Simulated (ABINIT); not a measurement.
YN:

```xyz
2
Lattice="0.0000 2.6480 2.6480 2.6480 0.0000 2.6480 2.6480 2.6480 0.0000" Properties=species:S:1:pos:R:3 pbc="T T T"
Y     0.0000    0.0000    0.0000
N     1.3240    1.3240    1.3240
```

The cell comes from a database or a generator and needn't be the stable form of this composition.

Base run:

| Property | Result |
| --- | --- |
| Program | ABINIT 10.8.3 (patched build) |
| Functional | SCAN |
| Potentials or basis | JTH PAW PBE v2.0 |
| Cutoff | 844 eV |
| k mesh | 9 × 9 × 9 |
| Occupations | fermi-dirac, width 0.05 eV |
| Spin | no spin polarisation |

Its results: band gap on the k mesh 2.44 eV, indirect (least direct gap 2.64 eV); pressure 0.6 GPa.

Task: The run is repeated on the same cell with these changes: functional from SCAN to WC. What comes out?

Result: Band gap on the k mesh 1.99 eV, indirect (least direct gap 2.25 eV); pressure -4.4 GPa.

SCAN gives the wider gap, since meta-GGAs in the generalised Kohn-Sham scheme recover part of the derivative discontinuity.

Caveats: the PAW data sets were made with another functional, which shifts forces and pressure a little; an odd mesh through Γ misses points on the zone boundary, where band edges often lie.

Wall time of the runs with 2 atoms in the input: WC single point, 27 s; SCAN single point, 87 s. They ran on one thread of Arm Neoverse V2. Launch command: `abinit run.abi > log 2>&1`. Each time covers all that its run computed. The hosts were shared, so the times are rough.
